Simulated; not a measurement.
**TiSi: a sublattice moved along a line**

All numbers below come from DFT PBEsol, scalar-relativistic, plane waves, PAW. The runs took a 420 eV cutoff, a Γ-centred 16×22×22 mesh and Gaussian smearing (0.15 eV). No spin polarisation. Energies are free energies at this smearing, counted from the undisturbed cell; pressure is positive in compression.

The undisturbed cell (relaxed at this level; it needn't be the usual structure):

```
Ti Si
1.0
     3.79316    0.00000    0.00000
     0.00000    1.80285    2.06599
     0.00000   -1.80285    2.06599
Ti Si
1 1
Cartesian
  0.0000 0.0000 0.2096
  1.8966 0.0000 2.2758
```

Every Si atom is moved by x along the Cartesian unit vector (1.000, 0.000, 0.000); the cell and all other atoms stay fixed. The cell is metallic on the mesh throughout.

```tsv
x (Å)	ΔE (meV/cell)	force along x on the moved atoms (eV/Å)	pressure (GPa)
-0.3000	402.3	2.81	7.0
-0.1500	97.0	1.31	1.7
0.0000	0.0	0.00	0.0
0.0750	24.0	-0.64	0.4
0.2250	221.6	-2.02	3.9
```

Cost: 5 runs of about 3.9 core-minutes in all, on Intel Xeon Platinum 8488C (Sapphire Rapids) (shared hosts).